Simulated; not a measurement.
# CrAgO₂ (R-3m): field of 3000 T on the spins

Method: DFT, PBE, all-electron LAPW, scalar-relativistic.

Command: `dft run input.yaml --threads 2 --pin off --max-ram 6144MiB --backend cpu --events-out ev --progress --plain --runs-dir out`

```yaml
crystal:
  lattice:
    - [1.4925, 0.8616952768, 6.17]
    - [-1.4925, 0.8616952768, 6.17]
    - [0.0, -1.7233905535, 6.17]
  atoms:
    - { symbol: Cr, position: [0.5, 0.5, 0.5], spin: 2.4 }
    - { symbol: Ag, position: [0.0, 0.0, 0.0] }
    - { symbol: O, position: [0.1119, 0.1119, 0.1119] }
    - { symbol: O, position: [0.8881, 0.8881, 0.8881] }
magnetization:
  spin_polarized: true
  magnetic_field: 3000
kpoints:
  mp_grid: { grid: [11, 11, 11] }
scf:
  occupations: { method: fermi_dirac, width: 0.03 }
  convergence: { dr2_threshold: 1.0e-10 }
  lower_state_search: "off"
hamiltonian:
  xc: pbe
  pseudopotentials: { kind: all_electron, lapw: { basis_error: 0.001 } }
output:
  forces: true
  stress: true
  eigenvalues: false
```

Log:

```
settings of this run that can trade accuracy for cost: output.eigenvalues: false. Do not mix this run's numbers with those of runs without the same settings; the input reference describes each key
LAPW: plane waves up to 10.291 Å⁻¹, error target 1.0e-3 eV per atom; small_component_spin mean_spin; O in spheres of 0.914 Å, 8 of its electrons in bands, Dirac shells []; Cr in spheres of 1.086 Å, 20 of its electrons in bands, Dirac shells []; Ag in spheres of 1.145 Å, 35 of its electrons in bands, Dirac shells [] (how accurate: hamiltonian.pseudopotentials.lapw.basis_error, Limitations)
Engine: dft
Pseudopotentials: kind: all_electron
Pseudopotential: Cr, LAPW, valence charge 20, lapw/all_electron/scalar/gaussian/Cr, Koelling and Harmon's equation, gaussian nucleus
Pseudopotential: Ag, LAPW, valence charge 35, lapw/all_electron/scalar/gaussian/Ag, Koelling and Harmon's equation, gaussian nucleus
Pseudopotential: O, LAPW, valence charge 8, lapw/all_electron/scalar/gaussian/O, Koelling and Harmon's equation, gaussian nucleus
Functional definition: PBE
  parameter kappa = 0.804
  parameter beta = 0.06672455060314922
  exchange = pbe_x(kappa = kappa, mu = beta*pi^2/3)
  correlation = pbe_c(beta = beta)
Crystal: 4 atoms, lattice volume = 47.611 Å³
Basis set: ecut = 403.52987253838774 eV, 867 PW (Γ), FFT grids on a1−a3, a2−a3, a3, exchange–correlation at level 2
Bands: 45, of which v1, the nominal top of the filled ones, is band 36 counted from 1 (35 counted from 0)
Symmetry: 12 space group operations
Space group: R-3m (ITA 166), of the structure as read, at distance tolerance 3.6e-5 Å
Magnetic group: BNS 166.97 (UNI 1327), of the structure as read, at distance tolerance 3.6e-5 Å
k-points: 146 of 1331
Non-local potential: Cr, projectors of the file, none
Non-local potential: Ag, projectors of the file, none
Non-local potential: O, projectors of the file, none
Initial density: superposition of atomic densities (chi_scale 0.1, normalization cell, long waves kept (reshape's long-wave potential 0.85 eV rms))
Starting moments: Σ|m| = 2.4 μB on 1 of 4 sites
Magnetic field: 3000 T along the axis of the moments, on the spin alone (173.6515 meV per μB along it)
Initial wavefunctions: plane waves of lowest kinetic energy (no species holds an atomic orbital)
Functional: x = pbe(κ = 0.804, μ = 0.2195149727645171), c = pbe(β = 0.06672455060314922)
iter 1 solved again at ethr=1.86e-2 eV; its pass at ethr=1.00e-1 eV (dr2=1.32e1 eV) is discarded
SCF iter   1: F=—  HF=-177355.119522 eV  |F-HF|=—  |Δ(HF+E_count)|=         —  Δρ=8.20e-2 (↑7.48e-2 ↓8.20e-2)  dr2=1.32e1  dr2_m=4.12e-2  M=2.674 μB ∫|m|=2.678 μB  β_m=1.00  ethr=1.86e-2  ⟨swp⟩=2.0  Hψ=76449  notcnv=0
preconditioner: auto → Kerker (q_TF=auto, 2.916 Å⁻¹)  [metal: Δε(μ)=0.003 eV  Ē_g=13.964 eV  σ=0.030 eV  W_gap=0.03  n_scr=22 (ndim 8)  ℏωp=29.0 eV  f_vac=0.042  D(μ)=6.48/eV (n_scr^D=98)]
spin=Collinear: Kerker preconditioning applied to the charge; magnetization (m = ρ↑ − ρ↓) channel mixes plain (no charge-response kernel on spin).
SCF iter   2: F=—  HF=-177350.305846 eV  |F-HF|=—  |Δ(HF+E_count)|=    4.81e0  Δρ=2.90e-2 (↑2.90e-2 ↓2.66e-2)  dr2=2.88e0  dr2_m=1.31e-1  M=3.000 μB ∫|m|=3.016 μB  β_m=1.00  ethr=1.86e-2  ⟨swp⟩=2.2  Hψ=36559  notcnv=0
preconditioner: auto → Resta (q_TF=auto, 2.916 Å⁻¹)  ε∞=6.2  [insulator: Δε(μ)=0.323 eV  Ē_g=12.744 eV  σ=0.030 eV  W_gap=0.99  n_scr=22 (ndim 8)  ℏωp=29.0 eV  f_vac=0.053  D(μ)=0.00/eV (n_scr^D=0)  ε∞_Penn≈6.2]
spin=Collinear: Resta preconditioning applied to the charge; magnetization (m = ρ↑ − ρ↓) channel mixes plain (no charge-response kernel on spin).
SCF iter   3: F=—  HF=-177349.994176 eV  |F-HF|=—  |Δ(HF+E_count)|=   3.12e-1  Δρ=2.09e-2 (↑1.90e-2 ↓2.09e-2)  dr2=1.25e0  dr2_m=1.63e-3  M=3.000 μB ∫|m|=3.032 μB  β_m=1.00  ethr=4.06e-3  ⟨swp⟩=2.1  Hψ=38575  notcnv=0
SCF iter   4: F=—  HF=-177349.795765 eV  |F-HF|=—  |Δ(HF+E_count)|=         —  Δρ=9.93e-3 (↑9.24e-3 ↓9.93e-3)  dr2=3.35e-1  dr2_m=9.50e-5  M=3.000 μB ∫|m|=3.041 μB  β_m=1.00  ethr=1.76e-3  ⟨swp⟩=2.2  Hψ=38754  notcnv=0  defer=2
the basis was enlarged: its passes take 1.8 MiB over the memory plan, 2 of 2 planned eigensolver slots
SCF iter   5: F=—  HF=-177349.746835 eV  |F-HF|=—  |Δ(HF+E_count)|=   4.89e-2  Δρ=3.78e-3 (↑3.40e-3 ↓3.78e-3)  dr2=4.79e-2  dr2_m=3.63e-5  M=3.000 μB ∫|m|=3.048 μB  β_m=0.30  ethr=4.72e-4  ⟨swp⟩=3.0  Hψ=40737  notcnv=0  defer=6
Mixer restart at iter 5: flushing history
spin-set hold released at iteration 5 (site moments contracting): the magnetisation degrees of freedom join the quasi-Newton model from the next iteration; the mixer history was flushed
SCF iter   6: F=—  HF=-177349.746233 eV  |F-HF|=—  |Δ(HF+E_count)|=   6.02e-4  Δρ=3.13e-3 (↑2.77e-3 ↓3.13e-3)  dr2=3.14e-2  dr2_m=2.87e-5  M=3.000 μB ∫|m|=3.049 μB  β_m=0.65  ethr=6.75e-5  ⟨swp⟩=2.0  Hψ=37943  notcnv=0  defer=1
SCF iter   7: F=—  HF=-177349.749095 eV  |F-HF|=—  |Δ(HF+E_count)|=   2.86e-3  Δρ=1.06e-3 (↑1.06e-3 ↓9.35e-4)  dr2=4.24e-3  dr2_m=1.29e-5  M=3.000 μB ∫|m|=3.055 μB  β_m=0.52  ethr=4.43e-5  ⟨swp⟩=2.2  Hψ=40043  notcnv=0  defer=1
SCF iter   8: F=—  HF=-177349.746312 eV  |F-HF|=—  |Δ(HF+E_count)|=   2.78e-3  Δρ=4.29e-4 (↑4.29e-4 ↓3.89e-4)  dr2=4.57e-4  dr2_m=2.38e-6  M=3.000 μB ∫|m|=3.056 μB  β_m=0.46  ethr=5.97e-6  ⟨swp⟩=2.0  Hψ=38029  notcnv=0
SCF iter   9: F=—  HF=-177349.746190 eV  |F-HF|=—  |Δ(HF+E_count)|=   1.22e-4  Δρ=1.97e-4 (↑1.97e-4 ↓1.94e-4)  dr2=7.46e-5  dr2_m=8.39e-7  M=3.000 μB ∫|m|=3.056 μB  β_m=0.50  ethr=6.44e-7  ⟨swp⟩=2.0  Hψ=37522  notcnv=0
SCF iter  10: F=—  HF=-177349.746204 eV  |F-HF|=—  |Δ(HF+E_count)|=   1.42e-5  Δρ=1.09e-4 (↑9.82e-5 ↓1.09e-4)  dr2=2.57e-5  dr2_m=1.92e-7  M=3.000 μB ∫|m|=3.056 μB  β_m=0.58  ethr=1.05e-7  ⟨swp⟩=2.2  Hψ=37585  notcnv=0
SCF iter  11: F=—  HF=-177349.746216 eV  |F-HF|=—  |Δ(HF+E_count)|=   1.21e-5  Δρ=4.36e-5 (↑4.36e-5 ↓4.04e-5)  dr2=3.48e-6  dr2_m=1.94e-8  M=3.000 μB ∫|m|=3.057 μB  β_m=0.73  ethr=3.62e-8  ⟨swp⟩=3.0  Hψ=38525  notcnv=0
SCF iter  12: F=—  HF=-177349.746218 eV  |F-HF|=—  |Δ(HF+E_count)|=   1.47e-6  Δρ=1.54e-5 (↑1.54e-5 ↓1.39e-5)  dr2=4.85e-7  dr2_m=2.10e-9  M=3.000 μB ∫|m|=3.057 μB  β_m=0.87  ethr=4.91e-9  ⟨swp⟩=3.0  Hψ=38304  notcnv=0
iter 13 solved again at ethr=2.15e-11 eV; its pass at ethr=6.83e-10 eV (dr2=1.52e-8 eV) is discarded
SCF iter  13: F=—  HF=-177349.746218 eV  |F-HF|=—  |Δ(HF+E_count)|=   1.01e-7  Δρ=2.89e-6 (↑2.72e-6 ↓2.89e-6)  dr2=1.52e-8  dr2_m=5.09e-11  M=3.000 μB ∫|m|=3.057 μB  β_m=0.93  ethr=2.15e-11  ⟨swp⟩=2.0  Hψ=64191  notcnv=0
SCF iter  14: F=—  HF=-177349.746218 eV  |F-HF|=—  |Δ(HF+E_count)|=   1.70e-8  Δρ=9.88e-7 (↑9.88e-7 ↓7.90e-7)  dr2=1.76e-9  dr2_m=8.54e-12  M=3.000 μB ∫|m|=3.057 μB  β_m=0.94  ethr=2.14e-11  ⟨swp⟩=3.0  Hψ=40669  notcnv=0
SCF iter  15: F=-177349.746218 eV  HF=-177349.746218 eV  |F-HF|=2.91e-11  |Δ(HF+E_count)|=  4.07e-10  Δρ=1.79e-7 (↑1.70e-7 ↓1.79e-7)  dr2=6.96e-11  dr2_m=1.62e-13  M=3.000 μB ∫|m|=3.057 μB  ethr=1.57e-11 (applied; sched 2.47e-12)  ⟨swp⟩=2.0  Hψ=37522  notcnv=0
SCF 1 converged in 15 iterations: F = -177349.746218 eV  dr2 = 6.96e-11
SCF converged after 15 iterations
Magnetization: 3.0000 μB (37.0000 up, 34.0000 down)
Absolute magnetization: 3.0568 μB (∫|ρ↑−ρ↓|)
Spin contamination: 0.0187 ħ² per cell (⟨S²⟩ above its minimum at these occupations)
Per-site moments (μB) at R_I (Å): [(2.6556533255500607, 1.085893825322136), (0.027638625072910372, 1.144973306173707), (0.008768768692501983, 0.9135374491215392), (0.008768768692501983, 0.9135374491215392)]
Free energy (F): -177349.746218 eV
Harris-Foulkes:  -177349.746218 eV  (|F-HF|=2.91e-11)
Internal energy: -177349.746218 eV  (E = F + TS)
E sigma→0 (E₀):  -177349.746218 eV
Fermi energy:    13.964633 eV
--- Per-component energies (eV) ---
  E_band       = -12371.963337
  E_kinetic    = 184270.751178
  E_xc         = -5861.556071
  E_zeeman     = -0.520954  (= −μ_B·B·M)
  E_electrostatic = -355758.420371  (all electrons and nuclei)
  E_smearing   = -0.000000  (= −TS)
  E_closure    = 0.000000  (closes the sum)
  E_atoms      = -177321.634783  (free atoms, spherical and without spin; not in F)
  Σ components = -177349.746218   (vs F -177349.746218, Δ=0.00e0)
  Basis errors (estimates in eV, not in F): energy 4.6e-4 per atom: plane waves 4.2e-4 (2.5e-4 summed), levels above the bands 5.5e-168, relativity 4.8e-8, radial functions 3.9e-5, core shells 3.7e-7; eigenvalues (radial functions only) 2.3e-5; not estimated: angular momenta, meshes, grids; target (lapw.basis_error) 1.0e-3; muffin-tin radii O 0.914 Å, Cr 1.086 Å, Ag 1.145 Å
--- Forces (eV/Å), atoms counted from 1 ---
  atom   1  Cr     0.00000000     0.00000000    -0.00000000
  atom   2  Ag    -0.00000000     0.00000000     0.00000000
  atom   3  O      0.00000000     0.00000000     0.60121732
  atom   4  O      0.00000000    -0.00000000    -0.60121732
  max |Σ_I F_I| component: 1.11e-16 eV/Å
--- Stress (GPa, compression-positive) ---
        3.204599       0.000000       0.000000
        0.000000       3.204599       0.000000
        0.000000       0.000000       6.345104
  P = ⅓ Tr σ = 4.2514 GPa (42.514 kbar)
settings of this run that can trade accuracy for cost: output.eigenvalues: false. Do not mix this run's numbers with those of runs without the same settings; the input reference describes each key
```

Site moments (μB): Cr1 2.66, Ag2 0.03, O3 0.01, O4 0.01. Cell moment 3.00 μB.

The magnetic group in the log treats spin as a scalar label, without spin–orbit coupling.

The runs typed with the search for lower states off end where their start leads. These are results for the start and cell typed. The real compound can order otherwise, in a larger cell, or not at all, since semilocal functionals at zero temperature often overstate magnetism.

It took 2.9 min on 2 threads of Arm Neoverse V1 (shared host), peak memory 1.8 GiB.
